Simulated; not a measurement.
## Where the states of YAl₂ lie

```
CELL_PARAMETERS angstrom
0.00000 3.92444 3.92444
3.92444 0.00000 3.92444
3.92444 3.92444 0.00000
ATOMIC_POSITIONS crystal
Y 0.25000 0.25000 0.25000
Y 0.00000 0.00000 0.00000
Al 0.62500 0.12500 0.62500
Al 0.62500 0.62500 0.12500
Al 0.12500 0.62500 0.62500
Al 0.62500 0.62500 0.62500
```

Conventional cell: a = 7.849 Å, b = 7.849 Å, c = 7.849 Å, α = 90.00°, β = 90.00°, γ = 90.00°. Y (atom 1) is surrounded by 12 Al at 3.25 Å and 4 Y at 3.40 Å. Al (atom 3) has 6 Al at 2.77 Å as nearest neighbours.

Structure from Materials Project entry mp-2322 (possibly hypothetical), not relaxed further.

Theory: DFT, PBE, all-electron LAPW, scalar-relativistic.

Settings: a Γ-centred 8×8×8 k mesh, Fermi–Dirac smearing of 0.03 eV, basis error target 1 meV/atom, no spin polarisation.

States per eV and cell, averaged over 0.6 eV, from -5.8 to 3.0 eV, with energies (bin centres) from the Fermi level; empty bins are left out. The partial columns, the largest 5 alone, are projections on Löwdin-orthogonalised atomic shells (those that the program's projection atoms carry: the occupied ones and, for some elements, an empty d or f shell; other empty shells have no column), summed over atoms of an element. Weights on diffuse s and p shells depend on that basis and aren't pure angular character.

| E (eV) | total | Y 4d | Al 3p | Al 3s | Y 5s | Y 4p |
| --- | --- | --- | --- | --- | --- | --- |
| -5.6 | 0.49 | 0.06 | 0.25 | 0.15 | 0.01 | 0.00 |
| -5.0 | 0.92 | 0.08 | 0.50 | 0.22 | 0.08 | 0.01 |
| -4.4 | 2.10 | 0.23 | 1.10 | 0.52 | 0.17 | 0.03 |
| -3.8 | 3.39 | 0.69 | 1.38 | 1.17 | 0.07 | 0.05 |
| -3.2 | 0.95 | 0.22 | 0.42 | 0.25 | 0.04 | 0.01 |
| -2.6 | 2.67 | 0.48 | 1.73 | 0.22 | 0.17 | 0.03 |
| -2.0 | 3.51 | 0.87 | 2.31 | 0.13 | 0.13 | 0.05 |
| -1.4 | 3.44 | 1.17 | 1.98 | 0.17 | 0.06 | 0.03 |
| -0.8 | 3.70 | 1.55 | 1.66 | 0.30 | 0.09 | 0.03 |
| -0.2 | 3.50 | 1.86 | 1.30 | 0.14 | 0.09 | 0.03 |
| 0.4 | 2.02 | 1.39 | 0.34 | 0.07 | 0.14 | 0.01 |
| 1.0 | 3.23 | 2.21 | 0.51 | 0.21 | 0.12 | 0.01 |
| 1.6 | 4.21 | 2.23 | 1.00 | 0.33 | 0.28 | 0.01 |
| 2.2 | 3.98 | 2.09 | 0.86 | 0.27 | 0.25 | 0.01 |
| 2.8 | 4.08 | 1.84 | 0.77 | 0.78 | 0.15 | 0.01 |

**Question.** Which of the resolved shells contributes most within 0.3 eV of the Fermi level?

**Answer.** Y 4d, with 56 % of all states there; Al 3p follows with 34 %.

**Question.** Where is the centre of the filled Y 4d states between -14 eV and the top of the filled states?

**Answer.** -1.90 eV from the Fermi level.

The run behind this (6 atoms in its input) took 51 s on 2 threads (processor not recorded). Command: `dft run input.yaml --threads 2 --pin off --max-ram 6144MiB --backend cpu --events-out ev --progress --plain --runs-dir out`. The program was a development build.
